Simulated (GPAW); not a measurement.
# AgBr (Fm-3m) in GPAW: settings compared, part 3 of 3

GPAW 26.7.0. The steps go on from the part before.

## 6. Band structure, PBEsol+U

Contents of run.py:

```python
from ase import Atoms
from ase.dft.bandgap import bandgap
from ase.io import write
from ase.units import GPa
from gpaw import GPAW, PW, setup_paths

setup_paths.insert(0, '.')

atoms = Atoms(['Ag', 'Br'],
              cell=[[0.0, 2.87015, 2.87015],
                    [2.87015, 0.0, 2.87015],
                    [2.87015, 2.87015, 0.0]],
              scaled_positions=[[0.0, 0.0, 0.0],
                                [0.5, 0.5, 0.5]],
              pbc=True)

calc = GPAW(mode=PW(600),
            xc='PBEsol',
            kpts={'size': (8, 8, 8), 'gamma': True},
            occupations={'name': 'fermi-dirac', 'width': 0.05},
            setups={'Ag': ':d,3.0'},
            nbands=23,
            convergence={'density': 1e-05, 'energy': 1e-05},
            maxiter=150,
            txt='gpaw.txt')
atoms.calc = calc
energy = atoms.get_potential_energy()
forces = atoms.get_forces()
stress = atoms.get_stress()
calc.write('gs.gpw')
write('result.traj', atoms)
print(f'Energy: {energy:.6f} eV')
print('Forces (eV/A):')
print(forces.round(4))
print('Stress (GPa):', (stress / GPa).round(3))
print('Fermi level:', round(calc.get_fermi_level(), 4), 'eV')
print(f'Gap: {bandgap(calc)[0]:.4f} eV, direct: {bandgap(calc, direct=True)[0]:.4f} eV')

path = atoms.cell.bandpath('GXWKGLUWLK,UX', npoints=80, eps=1e-4)
bs_calc = calc.fixed_density(kpts=path, symmetry='off', nbands=35,
                             convergence={'bands': 'CBM+6.0', 'eigenstates': 1e-6}, txt='bands.txt')
bs = bs_calc.band_structure()
bs.write('bs.json')
print(f'Gap on the path: {bandgap(bs_calc)[0]:.4f} eV')
```

Potentials or basis: PAW data sets generated in the run's folder for this functional, pw.

Command:

```bash
$ gpaw-setup -f PBEsol Ag Br
$ OMP_NUM_THREADS=1 python run.py
```

gpaw.txt:

```text
__  _  _
 | _ |_)|_||  |
 |__||  | ||/\| - 26.7.0

Input parameters:
  mode=PW(ecut=600.0),
  convergence={'density': 1e-05, 'energy': 1e-05},
  kpts=MonkhorstPack(size=(8, 8, 8), gamma=True),
  maxiter=150,
  nbands=23,
  occupations=Occupations(name='fermi-dirac', width=0.05),
  setups={'Ag': ':d,3.0'},
  xc=XC(name='PBEsol')

Diagonalizing LCAO Hamiltonian
Converting LCAO to pw mode

                Br

       Ag

Atoms  # Å, Bohr magnetons
|   | symbol |        x |        y |        z |    initial magnetic moments |
|---|--------|----------|----------|----------|-----------------------------|
| 0 |     Ag | 0.000000 | 0.000000 | 0.000000 | ( 0.0000,  0.0000,  0.0000) |
| 1 |     Br | 2.870150 | 2.870150 | 2.870150 | ( 0.0000,  0.0000,  0.0000) |

Unit cell  # Å
| periodic |        x |        y |        z |  lengths |    angles |
|----------|----------|----------|----------|----------|-----------|
|      yes | 0.000000 | 2.870150 | 2.870150 | 4.059005 | 60.000000 |
|      yes | 2.870150 | 0.000000 | 2.870150 | 4.059005 | 60.000000 |
|      yes | 2.870150 | 2.870150 | 0.000000 | 4.059005 | 60.000000 |

Number of symmetries: 48
Symmetry operations  # r_c * U_cc + t_c -> r_c
|    | kind |            matrix            |
|----|------|------------------------------|
|  0 |  σ   |  1, 0, 0,  1, 0,-1,  1,-1, 0 |
|  1 |  C2  |  1, 0, 0,  1,-1, 0,  1, 0,-1 |
|  2 |  E   |  1, 0, 0,  0, 1, 0,  0, 0, 1 |
|  3 |  σ   |  1, 0, 0,  0, 0, 1,  0, 1, 0 |
|  4 |  C4  |  1, 0,-1,  1, 0, 0,  1,-1, 0 |
|  5 |  S6  |  1, 0,-1,  1,-1, 0,  1, 0, 0 |
|  6 |  σ   |  1, 0,-1,  0, 1,-1,  0, 0,-1 |
|  7 |  C3  |  1, 0,-1,  0, 0,-1,  0, 1,-1 |
|  8 |  S6  |  1,-1, 0,  1, 0, 0,  1, 0,-1 |
|  9 |  C4  |  1,-1, 0,  1, 0,-1,  1, 0, 0 |
| 10 |  C3  |  1,-1, 0,  0,-1, 1,  0,-1, 0 |
| 11 |  σ   |  1,-1, 0,  0,-1, 0,  0,-1, 1 |
| 12 |  σ   |  0, 1, 0,  1, 0, 0,  0, 0, 1 |
| 13 |  C4  |  0, 1, 0,  0, 1,-1, -1, 1, 0 |
| 14 |  C3  |  0, 1, 0,  0, 0, 1,  1, 0, 0 |
| 15 |  S6  |  0, 1, 0, -1, 1, 0,  0, 1,-1 |
| 16 |  C2  |  0, 1,-1,  1, 0,-1,  0, 0,-1 |
| 17 |  σ   |  0, 1,-1,  0, 1, 0, -1, 1, 0 |
| 18 |  S4  |  0, 1,-1,  0, 0,-1,  1, 0,-1 |
| 19 |  C4  |  0, 1,-1, -1, 1, 0,  0, 1, 0 |
| 20 |  C3  |  0, 0, 1,  1, 0, 0,  0, 1, 0 |
| 21 |  σ   |  0, 0, 1,  0, 1, 0,  1, 0, 0 |
| 22 |  S6  |  0, 0, 1,  0,-1, 1, -1, 0, 1 |
| 23 |  C4  |  0, 0, 1, -1, 0, 1,  0,-1, 1 |
| 24 |  S4  |  0, 0,-1,  1, 0,-1,  0, 1,-1 |
| 25 |  C3  |  0, 0,-1,  0, 1,-1,  1, 0,-1 |
| 26 |  C2  |  0, 0,-1,  0,-1, 0, -1, 0, 0 |
| 27 |  S6  |  0, 0,-1, -1, 0, 0,  0,-1, 0 |
| 28 |  S4  |  0,-1, 1,  1,-1, 0,  0,-1, 0 |
| 29 |  C4  |  0,-1, 1,  0, 0, 1, -1, 0, 1 |
| 30 |  C2  |  0,-1, 1,  0,-1, 0,  1,-1, 0 |
| 31 |  σ   |  0,-1, 1, -1, 0, 1,  0, 0, 1 |
| 32 |  C3  |  0,-1, 0,  1,-1, 0,  0,-1, 1 |
| 33 |  S6  |  0,-1, 0,  0, 0,-1, -1, 0, 0 |
| 34 |  S4  |  0,-1, 0,  0,-1, 1,  1,-1, 0 |
| 35 |  C2  |  0,-1, 0, -1, 0, 0,  0, 0,-1 |
| 36 |  C2  | -1, 1, 0,  0, 1, 0,  0, 1,-1 |
| 37 |  S6  | -1, 1, 0,  0, 1,-1,  0, 1, 0 |
| 38 |  S4  | -1, 1, 0, -1, 0, 1, -1, 0, 0 |
| 39 |  C3  | -1, 1, 0, -1, 0, 0, -1, 0, 1 |
| 40 |  S6  | -1, 0, 1,  0, 0, 1,  0,-1, 1 |
| 41 |  C2  | -1, 0, 1,  0,-1, 1,  0, 0, 1 |
| 42 |  C3  | -1, 0, 1, -1, 1, 0, -1, 0, 0 |
| 43 |  S4  | -1, 0, 1, -1, 0, 0, -1, 1, 0 |
| 44 |  C2  | -1, 0, 0,  0, 0,-1,  0,-1, 0 |
| 45 |  i   | -1, 0, 0,  0,-1, 0,  0, 0,-1 |
| 46 |  σ   | -1, 0, 0, -1, 1, 0, -1, 0, 1 |
| 47 |  C2  | -1, 0, 0, -1, 0, 1, -1, 1, 0 |

BZ-sampling:
  Number of BZ points: 512
  Number of IBZ points: 29

  Monkhorst-Pack size: [8, 8, 8]
  Monkhorst-Pack shift: [0.0625, 0.0625, 0.0625]

K-points  # in reciprocal-cell coordinates
|     |                                coordinates |     weight |
|-----|--------------------------------------------|------------|
|   0 | (  0.00000000,   0.00000000,   0.00000000) | 0.00195312 |
|   1 | (  0.12500000,   0.12500000,   0.00000000) | 0.01171875 |
|   2 | (  0.12500000,   0.12500000,   0.12500000) | 0.01562500 |
|   3 | (  0.25000000,   0.12500000,   0.12500000) | 0.02343750 |
|   4 | (  0.25000000,   0.25000000,   0.00000000) | 0.01171875 |
|   5 | (  0.25000000,   0.25000000,   0.12500000) | 0.04687500 |
|   6 | (  0.25000000,   0.25000000,   0.25000000) | 0.01562500 |
|   7 | (  0.37500000,   0.25000000,  -0.37500000) | 0.04687500 |
|   8 | (  0.37500000,   0.25000000,   0.12500000) | 0.04687500 |
|   9 | (  0.37500000,   0.25000000,   0.25000000) | 0.04687500 |
| ... |                                            |            |
|  28 | (  0.50000000,   0.50000000,   0.50000000) | 0.00781250 |

Plane wave coefficients: 1604
Cutoff: 600.0 eV

Spin-components: 1 (collinear spins)
Bands:           23
Projectors:      11
Spin-degeneracy: 2
Datatype:        complex128

Parallelization:
  kpt:    1
  domain: 1
  band:   1

Density:
  Valence electrons: 24.0
  Components: 1
  Grid points: [24 24 24]
  Charge: 0.0  # |e|

Potential:
  Grid points: [24 24 24]

species:
  Ag:
    name:    Silver
    Z:       47.0
    valence: 17
    core:    30
    charge:  0.0  # [|e|]
    Hubbard: {U: 3.0,  # eV
              l: 2,
              scale: True}
    compensation charges:
      type: gauss
      rc: 0.40  # [Å]
      lmax: 2
    cutoffs:
      filter: 2.35  # [Å]
      core: 2.19  # [Å]
    projectors
    | kind |    occ | energy [eV] | rcut [Å] |
    |------|--------|-------------|----------|
    |   5s |  1.000 |      -4.417 |    1.286 |
    |   4p |  6.000 |     -58.524 |    1.328 |
    |   5p |  0.000 |      -0.670 |    1.328 |
    |   4d | 10.000 |      -7.455 |    1.180 |
    |    s |        |      22.795 |    1.286 |
    |    d |        |      19.756 |    1.180 |

    Using partial waves for Ag as LCAO basis

  Br:
    name:    Bromine
    Z:       35.0
    valence: 7
    core:    28
    charge:  0.0  # [|e|]
    compensation charges:
      type: gauss
      rc: 0.35  # [Å]
      lmax: 2
    cutoffs:
      filter: 1.98  # [Å]
      core: 2.38  # [Å]
    projectors
    | kind |    occ | energy [eV] | rcut [Å] |
    |------|--------|-------------|----------|
    |   4s |  2.000 |     -20.120 |    1.111 |
    |   4p |  5.000 |      -7.856 |    1.111 |
    |    s |        |       7.091 |    1.111 |
    |    p |        |      19.355 |    1.111 |
    |    d |        |       0.000 |    1.111 |

    Using partial waves for Br as LCAO basis

Reference energy: -215384.324141  # eV

eigensolver:
[... 26 lines left out ...]
convergence criteria:
- Maximum integral of absolute [dens]ity change: 1e-05 electrons / valence electron
- Maximum [total energy] change in last 3 cyles: 1e-05 eV / valence electron
- Maximum integral of absolute [eigenst]ate change: 4e-08 eV^2 / valence electron
maximum number of iterations: 150

SCF iterations
|iter     | |      energy | eigst |  dens |
|---------|-|-------------|-------|-------|
|iter:   1| |   -5.847152 | -0.77 |       |
|iter:   2| |   -5.841330 | -3.21 | -1.62 |
|iter:   3| |   -5.814683 | -2.86 | -1.65 |
|iter:   4| |   -5.813414 | -3.94 | -2.44 |
|iter:   5| |   -5.812986 | -5.03 | -2.58 |
|iter:   6| |   -5.813058 | -5.74 | -3.01 |
|iter:   7| |   -5.813060c| -7.44c| -3.75 |
|iter:   8| |   -5.813060c| -8.57c| -4.37 |
|iter:   9| |   -5.813060c| -9.43c| -5.44c|

Converged in 9 steps
Energy contributions relative to reference atoms: (reference = -215384.324141)

Energy contributions:
  Kinetic:          23.837383
  Coulomb:         -21.784287
  Zero:             -0.128039
  External:          0.000000
  Xc:               -7.738117
  Entropy:          -0.000001
  Spinorbit:         0.000000
  ----------------------------
  Free energy:      -5.813060
  Extrapolated:     -5.813060

dipole moment: (-17.437543, -17.437543, -17.437543)  # |e|*Ang

Fermi level: 4.182
Eigenvalues  # (at kpt = [0.000, 0.000, 0.000])
| band index |      eig [eV] | occ [0-2] |
|------------|---------------|-----------|
|          0 |       -48.794 |     2.000 |
|        ... |               |           |
|          4 |         0.265 |     2.000 |
|          5 |         0.265 |     2.000 |
|          6 |         0.315 |     2.000 |
|          7 |         0.315 |     2.000 |
|          8 |         0.315 |     2.000 |
|          9 |         2.040 |     2.000 |
[... 8 lines left out ...]
|         18 |        15.889 |     0.000 |
|         19 |        15.889 |     0.000 |
|        ... |               |           |
|         22 |        21.462 |     0.000 |

Gap: 1.035 eV
Transition (v -> c):
  (s=0, k=28, n=11, [0.50, 0.50, 0.50]) -> (s=0, k=0, n=12, [0.00, 0.00, 0.00])
Direct/indirect transitions are different
Direct gap: 2.585 eV
Transition at: (s=0, k=0, n=11, [0.00, 0.00, 0.00])

Forces  # eV/Ang
|       x |       y |        z |
|---------|---------|----------|
| 0.00000 | 0.00000 |  0.00000 |  # Ag   0
| 0.00000 | 0.00000 | -0.00000 |  # Br   1

Stress tensor  # eV/Ang^3
|        x |        y |        z |
|----------|----------|----------|
| 0.005305 | 0.000000 | 0.000000 |
| 0.000000 | 0.005305 | 0.000000 |
| 0.000000 | 0.000000 | 0.005305 |

# Writing to gs.gpw (mode='')
```

What came out:

* Free energy: -5.8131 eV
* Pressure: -0.9 GPa
* Band gap on the k mesh: 1.04 eV, indirect (least direct gap 2.59 eV)
* Band gap along the path: 1.04 eV, indirect (least direct gap 2.59 eV)

Levels at the corners of the path, in eV from the valence-band top:
```tsv
point	band 9	band 10	band 11	band 12	band 13	band 14
Γ	-3.28	-1.55	-1.55	-1.55	1.04	10.14
X	-2.90	-2.83	-2.46	-2.46	2.05	7.18
W	-2.90	-2.52	-2.52	-1.63	4.21	7.52
K	-2.95	-2.57	-2.28	-1.22	3.40	7.08
Γ	-3.28	-1.55	-1.55	-1.55	1.04	10.14
L	-3.00	-2.50	0.00	0.00	4.01	7.07
U	-2.95	-2.57	-2.28	-1.22	3.40	7.08
W	-2.90	-2.52	-2.52	-1.63	4.21	7.52
L	-3.00	-2.50	0.00	0.00	4.01	7.07
K	-2.95	-2.57	-2.28	-1.22	3.40	7.08
U	-2.95	-2.57	-2.28	-1.22	3.40	7.08
X	-2.90	-2.83	-2.46	-2.46	2.05	7.18
```

## 7. The reference run

An earlier run on the cell as given: functional PBEsol; potentials or basis PAW data sets generated in the run's folder for this functional; cutoff 600 eV; basis pw; k mesh 8 × 8 × 8; occupations fermi-dirac, width 0.05 eV; no spin polarisation.

* Pressure: -1.4 GPa
* Band gap on the k mesh: 0.49 eV, indirect (least direct gap 2.46 eV)

## 8. The runs side by side

```csv
task,level,potentials or basis,U,k mesh,cutoff (eV),smearing,response ecut,response k mesh,response bands,kernels,coarser k mesh,gap on the mesh (eV),pressure (GPa)
dielectric tensor,LDA,"the program's PAW data sets (release 1.2.1) made for this functional, pw",-,7 × 7 × 7,450,fermi-dirac 0.001 eV,80 eV,20 × 20 × 20,32,"["RPA", "Bootstrap", "ALDA"]",14 × 14 × 14,0.44,-
band structure,PBEsol,"PAW data sets generated in the run's folder for this functional, pw",-,8 × 8 × 8,600,fermi-dirac 0.05 eV,-,-,-,-,-,0.49,-1.4
band structure,PBEsol+U,"PAW data sets generated in the run's folder for this functional, pw",Ag d U = 1 eV,8 × 8 × 8,600,fermi-dirac 0.05 eV,-,-,-,-,-,0.68,-1.2
band structure,PBEsol+U,"PAW data sets generated in the run's folder for this functional, pw",Ag d U = 2 eV,8 × 8 × 8,600,fermi-dirac 0.05 eV,-,-,-,-,-,0.86,-1.0
band structure,PBEsol+U,"PAW data sets generated in the run's folder for this functional, pw",Ag d U = 3 eV,8 × 8 × 8,600,fermi-dirac 0.05 eV,-,-,-,-,-,1.04,-0.9
single point,PBEsol,"PAW data sets generated in the run's folder for this functional, pw",-,8 × 8 × 8,600,fermi-dirac 0.05 eV,-,-,-,-,-,0.49,-1.4
```

Alike in all rows: no spin polarisation; cell as given.

Caveats: the gap is small at this level, which inflates the dielectric constant (some runs); the long-wavelength limit can be off by several per cent where d states take part (some runs).

Total energies depend on the potentials used, so only differences within one code and one set of settings carry meaning.

## 9. Comparison with measurements

Step 2. Measured high-frequency dielectric constant of AgBr: 4.62 (a printed reference work, monograph). This calculation gives 6.23 (+34.9 %). So large a miss can be the level of theory's own, or it may mean another phase, state or a wrong row.
